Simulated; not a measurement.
**YbMg2Bi2 (P-3m1): equation of state**

The task here is to estimate one member of a computed series from the others.

Method: DFT PBE, scalar-relativistic, plane waves, PAW.

### The system as given

It takes space group P-3m1 (No. 164, trigonal). Conventional cell: a = 4.792 Å, b = 4.792 Å, c = 7.650 Å, α = 90.00°, β = 90.00°, γ = 120.00°. Around Yb (site symmetry -3m) lie 6 Bi at 3.31 Å. Mg (site symmetry 3m) is surrounded by 4 Bi at 2.95 to 3.01 Å. Around Bi (site symmetry 3m) lie 4 Mg at 2.95 to 3.01 Å and 3 Yb at 3.31 Å.

Coordinates:

```
CELL_PARAMETERS angstrom
4.79162 0.00000 0.00000
-2.39581 4.14966 0.00000
0.00000 0.00000 7.65007
ATOMIC_POSITIONS crystal
Yb 0.00000 0.00000 0.00000
Mg 0.66667 0.33333 0.63045
Mg 0.33333 0.66667 0.36955
Bi 0.66667 0.33333 0.23726
Bi 0.33333 0.66667 0.76274
```

An earlier run at PBE left this cell at 30.422 Å³/atom and 0.00 GPa (10×10×6 mesh).

Volume factors to run: 0.980, 1.020, 0.960, 1.040.

Set-up of the first run:

The input, input.yaml:

```yaml
crystal:
  lattice:
    - [4.7594603468, 0.0, 0.0]
    - [-2.3797301734, 4.1218135686, 0.0]
    - [0.0, 0.0, 7.5987264555]
  atoms:
    - { symbol: Yb, position: [0.0, 0.0, 0.0] }
    - { symbol: Mg, position: [0.6666666667, 0.3333333333, 0.6304537285] }
    - { symbol: Mg, position: [0.3333333333, 0.6666666667, 0.3695462715] }
    - { symbol: Bi, position: [0.6666666667, 0.3333333333, 0.2372645414] }
    - { symbol: Bi, position: [0.3333333333, 0.6666666667, 0.7627354586] }
basis:
  ecutwfc: 420
  ecutrho_ratio: 4
kpoints:
  mp_grid: { grid: [10, 10, 6] }
hamiltonian:
  xc: pbe
scf:
  occupations: { method: gaussian, width: 0.05 }
output:
  forces: true
  stress: true
  eigenvalues: true
relax:
  f_tol: 0.01
  max_steps: 40
  cell: { stress_tol: 0.1, fix: [volume] }
```

Command:

```
$ dft run input.yaml --threads 4 --pin off --max-ram 10240MiB --backend cpu --events-out ev --progress --plain --runs-dir out
```

Among the steps run: At 0.980 of the relaxed volume; Scaling the volume by 1.020; At 0.960 of the relaxed volume; At 1.040 of the relaxed volume.

One of the session's tables, all rows but one given; the rest of the session is left out.

It belongs to the step «The fit». 

| volume (Å³/atom) | energy (meV/atom) | pressure (GPa) |
| --- | --- | --- |
| 29.205 | 5.79 | 1.58 |
| 29.814 | ? | ? |
| 30.422 | 0.00 | 0.00 |
| 31.031 | 1.30 | -0.68 |
| 31.639 | 5.02 | -1.28 |

Estimate the missing values for volume (Å³/atom) = 29.814.

Worked estimate for «energy (meV/atom)». A straight line through the neighbours (29.205, 5.79) and (30.422, 0.00) gives 5.79 + (0.00 − 5.79) × (29.814 − 29.205) / (30.422 − 29.205) = 2.89; a parabola fitted to 3 rows on both sides gives 1.50.

The run gave: energy (meV/atom): 1.39; pressure (GPa): 0.74. In «energy (meV/atom)» the line misses by +1.50 and the parabola by +0.11.

Wall time of the runs with 5 atoms in the input, where recorded: PBE fixed-volume relaxation (4 runs), 64 to 71 s each; PBE single point, 92 s. They ran on 4 threads of Arm Neoverse N1. Each time covers all that its run computed. The hosts were shared, so the times are rough. The program was a development build.
